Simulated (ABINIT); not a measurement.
Input of an ABINIT 10.8.3 (patched build) run:

run.abi

```
pp_dirpath "./"
pseudos "Hf.upf, Te.upf, S.upf"

acell 3*1.0 Angstrom
rprim
     3.8153823525     0.0000000000     0.0000000000
    -1.9076911762     3.3042180424     0.0000000000
     0.0000000000     0.0000000000     6.6061161862
ntypat 3
znucl 72 52 16
natom 3
typat 1 2 3
chkprim 0
chksymtnons 0
tolsym 1.0e-6
xred
            1/3            2/3   0.0298615300
            0.0            0.0   0.7474252100
            2/3            1/3   0.2227142600

ecut 40.0
ecutsm 0.5

kptopt 1
ngkpt 6 6 3
nshiftk 1
shiftk 0.0 0.0 0.0

ixc 7

nband 21
occopt 3
tsmear 0.05 eV

nstep 80
tolvrs 1.0e-12

iomode 3
prteig 0
prtebands 0
prtwf 0
prtden 0

ionmov 2
optcell 2
ntime 50
tolmxf 2.0e-5
dilatmx 1.08
```

Potentials or basis: PseudoDojo NC SR LDA v0.4.1 standard.

Command:

```sh
$ mpirun --bind-to none -np 4 abinit run.abi > log 2>&1
```

Q: Estimate the band gap on the k mesh.

A: None (metal or under the smearing width).

Q: What does it give for the relaxed volume?

A: 24.29 Å³/atom.

Final structure:
```xyz
3
Lattice="3.6784 0.0000 0.0000 -1.8392 3.1856 0.0000 0.0000 0.0000 6.2182" Properties=species:S:1:pos:R:3 pbc="T T T"
Hf    0.0000    2.1237    0.1962
Te    0.0000    0.0000    4.5175
S     1.8392    1.0619    1.5046
```

The run has no spin-orbit coupling, so splittings on Hf, Te are missing.

Run time: the LDA cell relaxation behind this (3 atoms in its input) took 18 min on 4 MPI ranks of Arm Neoverse N1. The host was shared, so the time is rough.
